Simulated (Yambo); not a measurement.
A run of Yambo 5.3.0:

File optics3.in:

```
optics
chi
Chimod= "IP"
% BndsRnXd
 1 | 25 |
%
% LongDrXd
 1 | 1 | 1 |
%
% QpntsRXd
 1 | 1 |
%
% EnRngeXd
 0 | 15 | eV
%
% DmRngeXd
 0.1 | 0.1 | eV
%
ETStpsXd= 150
```

scf.in

```
&CONTROL
  calculation = 'scf'
  prefix = 'pwscf'
  outdir = './tmp'
  pseudo_dir = './pseudo'
/
&SYSTEM
  ibrav = 0
  A = 3.98
  nat = 2
  ntyp = 2
  ecutwfc = 62
  nbnd = 16
  occupations = 'smearing'
  smearing = 'fd'
  degauss = 0.00367493
  force_symmorphic = .true.
/
&ELECTRONS
  conv_thr = 4d-10
  electron_maxstep = 120
  mixing_beta = 0.5
/
ATOMIC_SPECIES
Tl   204.3800 Tl.upf
Br    79.9040 Br.upf
CELL_PARAMETERS alat
   1.0000000000    0.0000000000    0.0000000000
   0.0000000000    1.0000000000    0.0000000000
   0.0000000000    0.0000000000    1.0000000000
ATOMIC_POSITIONS alat
Tl     0.0000000000    0.0000000000    0.0000000000
Br     0.5000000000    0.5000000000    0.5000000000
K_POINTS automatic
12 12 12 0 0 0
```

The input nscf.in:

```
&CONTROL
  calculation = 'nscf'
  prefix = 'pwscf'
  outdir = './tmp'
  pseudo_dir = './pseudo'
/
&SYSTEM
  ibrav = 0
  A = 3.98
  nat = 2
  ntyp = 2
  ecutwfc = 62
  nbnd = 30
  occupations = 'fixed'
  force_symmorphic = .true.
/
&ELECTRONS
  conv_thr = 1d-08
  diago_full_acc = .true.
  diago_thr_init = 1d-06
/
ATOMIC_SPECIES
Tl   204.3800 Tl.upf
Br    79.9040 Br.upf
CELL_PARAMETERS alat
   1.0000000000    0.0000000000    0.0000000000
   0.0000000000    1.0000000000    0.0000000000
   0.0000000000    0.0000000000    1.0000000000
ATOMIC_POSITIONS alat
Tl     0.0000000000    0.0000000000    0.0000000000
Br     0.5000000000    0.5000000000    0.5000000000
K_POINTS automatic
12 12 12 0 0 0
```

Potentials or basis: PseudoDojo 0.4.1 SR PBEsol standard.

Run with:

```console
$ OMP_NUM_THREADS=1 pw.x -in scf.in > scf.out
$ OMP_NUM_THREADS=1 pw.x -in nscf.in > nscf.out
$ cd tmp/pwscf.save; p2y; mv SAVE ../..; cd ../..
$ OMP_NUM_THREADS=1 yambo
$ OMP_NUM_THREADS=1 yambo -F optics3.in -J optics3 -C optics3_out
```

Hardware: 1 thread of Intel(R) Xeon(R) Processor @ 2.50GHz (Skylake/Cascade Lake) (shared host).

Task: Estimate the wall time of this run.

Result: Run time: 4.3 min on 1 thread of Intel(R) Xeon(R) Processor @ 2.50GHz (Skylake/Cascade Lake), with other jobs on the host.
